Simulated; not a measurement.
# AlAs: how the settings move a single-point run

How sensitive is a single-point run of AlAs to its settings? A reference run comes first, then one run with altered input.

Program: an electronic-structure code. Level of theory: reference: DFT, r2SCAN, all-electron LAPW, scalar-relativistic; levels and slopes on a fine mesh, independent-particle optical spectra. These are calculated values, not measurements.

## (1) The structure to begin with

Symmetry: F-43m, No. 216, cubic system. The conventional cell has a = 5.678 Å, b = 5.678 Å, c = 5.678 Å, α = 90.00°, β = 90.00°, γ = 90.00°. Al (site symmetry -43m) has 4 As at 2.46 Å as nearest neighbours. As (site symmetry -43m) is surrounded by 4 Al at 2.46 Å.

Coordinates:

```cif
data_structure
_symmetry_space_group_name_H-M 'F-43m'
_symmetry_Int_Tables_number 216
_cell_length_a 5.6779
_cell_length_b 5.6779
_cell_length_c 5.6779
_cell_angle_alpha 90.000
_cell_angle_beta 90.000
_cell_angle_gamma 90.000
_cell_volume 183.05
loop_
_atom_site_label
_atom_site_type_symbol
_atom_site_symmetry_multiplicity
_atom_site_Wyckoff_symbol
_atom_site_fract_x
_atom_site_fract_y
_atom_site_fract_z
_atom_site_occupancy
Al1 Al 4 a 0.00000 0.00000 0.00000 1
As1 As 4 c 0.25000 0.25000 0.25000 1
```

## (2) The reference run

Input file input.yaml:

```yaml
crystal:
  lattice:
    - [0.0, 2.83895180462, 2.83895180462]
    - [2.83895180462, 0.0, 2.83895180462]
    - [2.83895180462, 2.83895180462, 0.0]
  atoms:
    - { symbol: Al, position: [0.0, 0.0, 0.0] }
    - { symbol: As, position: [0.75, 0.75, 0.75] }
kpoints:
  mp_grid: { grid: [8, 8, 8] }
scf:
  occupations: { method: fixed }
hamiltonian:
  xc: r2scan
  pseudopotentials: { kind: all_electron, lapw: { basis_error: 0.001 } }
output:
  forces: true
  stress: true
  eigenvalues: true
  eigenstates:
    nscf_kmesh: { grid: [12, 12, 12] }
    de_dk: true
    e_range: [-9, 11.81509462514]
  optics:
    e_range: [0, 20]
    de: 0.2
    sigma: 0.1
    bands: { spectra_wanted_up_to: 20 }
    nscf_kmesh: { grid: [12, 12, 12] }
checkpoint:
  write: ck
  write_wavefunctions: false
```

Command:

```
$ dft run input.yaml --threads 1 --pin off --max-ram 3072MiB --backend cpu --events-out ev --progress --plain --runs-dir out
```

## (3) Variant: xc pbesol, accuracy low

input.yaml, as its differences from that of step 2:

```diff
@@ -13,3 +13,3 @@
 hamiltonian:
-  xc: r2scan
+  xc: pbesol
   pseudopotentials: { kind: all_electron, lapw: { basis_error: 0.001 } }
@@ -32 +32,2 @@
   write_wavefunctions: false
+accuracy: low
```

Q: Predict the outcome of this session. Wanted: for each run, ending; energy change; pressure; gap; force.

The runs gave:

| run | ending | energy change | pressure (GPa) | gap (eV) | force (eV/Å) | cycles | time |
| --- | --- | --- | --- | --- | --- | --- | --- |
| reference | converged | - | 0.0 | 1.81 | 0.00 | - | 54 s |
| 1: xc pbesol, accuracy low | converged | not comparable | -0.1 | 1.34 | 0.00 | 9 | 49 s |

Residual by cycle in the longest SCF loop of each run; runs are numbered as in the table. The quantity is the density residual dr2, in eV.

| cycle | reference | run 1 |
| --- | --- | --- |
| 1 | 0.961 | 0.829 |
| 2 | 0.0872 | 0.0649 |
| 3 | 0.0117 | 0.00848 |
| 4 | 2.6e-4 | 1.0e-4 |
| 5 | 2.3e-5 | 9.4e-6 |
| 6 | 2.2e-7 | 1.2e-7 |
| 7 | 1.0e-8 | 5.2e-9 |
| 8 | 1.6e-10 | 8.6e-11 |
| 9 | 6.4e-13 | 6.2e-13 |

What this shows: After a change of functional the difference of the totals has no physical meaning; the gap on the mesh goes from 1.81 to 1.34 eV. The accuracy level changed too.

These are semilocal Kohn-Sham gaps, which aren't the measured quantity. Such gaps usually fall short of the measured ones.

Cost: of two timed runs behind this (inputs of 2 atoms), the shorter needed 49 s of wall time and the longer 54 s, on one thread of Arm Neoverse V1. Of these: r2SCAN band structure, 54 s. The hosts were shared, and the program was a development build.
